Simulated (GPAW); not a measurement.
Input of a GPAW 26.7.0 run:

Contents of run.py:

```python
from ase import Atoms
from ase.dft.bandgap import bandgap
from ase.io import write
from ase.units import GPa
from gpaw import GPAW, PW

atoms = Atoms(['Nb', 'C'],
              cell=[[0.0, 2.23455, 2.23455],
                    [2.23455, 0.0, 2.23455],
                    [2.23455, 2.23455, 0.0]],
              scaled_positions=[[0.0, 0.0, 0.0],
                                [0.5, 0.5, 0.5]],
              pbc=True)

calc = GPAW(mode=PW(800),
            xc='revPBE',
            kpts={'size': (10, 10, 10), 'gamma': True},
            occupations={'name': 'fermi-dirac', 'width': 0.05},
            nbands=19,
            convergence={'density': 1e-05, 'energy': 1e-05},
            maxiter=150,
            txt='gpaw.txt')
atoms.calc = calc
energy = atoms.get_potential_energy()
forces = atoms.get_forces()
stress = atoms.get_stress()
calc.write('gs.gpw')
write('result.traj', atoms)
print(f'Energy: {energy:.6f} eV')
print('Forces (eV/A):')
print(forces.round(4))
print('Stress (GPa):', (stress / GPa).round(3))
print('Fermi level:', round(calc.get_fermi_level(), 4), 'eV')
print(f'Gap: {bandgap(calc)[0]:.4f} eV, direct: {bandgap(calc, direct=True)[0]:.4f} eV')

path = atoms.cell.bandpath('GXWKGLUWLK,UX', npoints=80, eps=1e-4)
bs_calc = calc.fixed_density(kpts=path, symmetry='off', nbands=28,
                             convergence={'bands': 'CBM+6.0', 'eigenstates': 1e-6}, txt='bands.txt')
bs = bs_calc.band_structure()
bs.write('bs.json')
print(f'Gap on the path: {bandgap(bs_calc)[0]:.4f} eV')
```

Potentials or basis: the program's PAW data sets (release 1.2.1) made for this functional, pw.

Launch:

```bash
$ OMP_NUM_THREADS=1 python run.py
```

What does it give for the band gap along the path?

None (metal or under the smearing width).

Estimate the pressure.

4.8 GPa.

Levels at the corners of the path, in eV from the Fermi level:
```csv
point,band 6,band 7,band 8,band 9,band 10,band 11
Γ,-1.25,-1.25,-1.25,-0.15,-0.15,-0.15
X,-4.10,-3.81,-1.25,-1.25,2.04,3.28
W,-4.56,-4.32,-4.32,1.60,1.60,3.28
K,-5.08,-4.16,-3.43,-0.24,2.54,3.48
Γ,-1.25,-1.25,-1.25,-0.15,-0.15,-0.15
L,-7.47,-5.04,-5.04,2.19,2.19,3.63
U,-5.08,-4.16,-3.43,-0.24,2.54,3.48
W,-4.56,-4.32,-4.32,1.60,1.60,3.28
L,-7.47,-5.04,-5.04,2.19,2.19,3.63
K,-5.08,-4.16,-3.43,-0.24,2.54,3.48
U,-5.08,-4.16,-3.43,-0.24,2.54,3.48
X,-4.10,-3.81,-1.25,-1.25,2.04,3.28
```

Timing: the revPBE band structure behind this (2 atoms in its input) took 49 s of wall time on one thread of Arm Neoverse V1. The host was shared with other jobs.
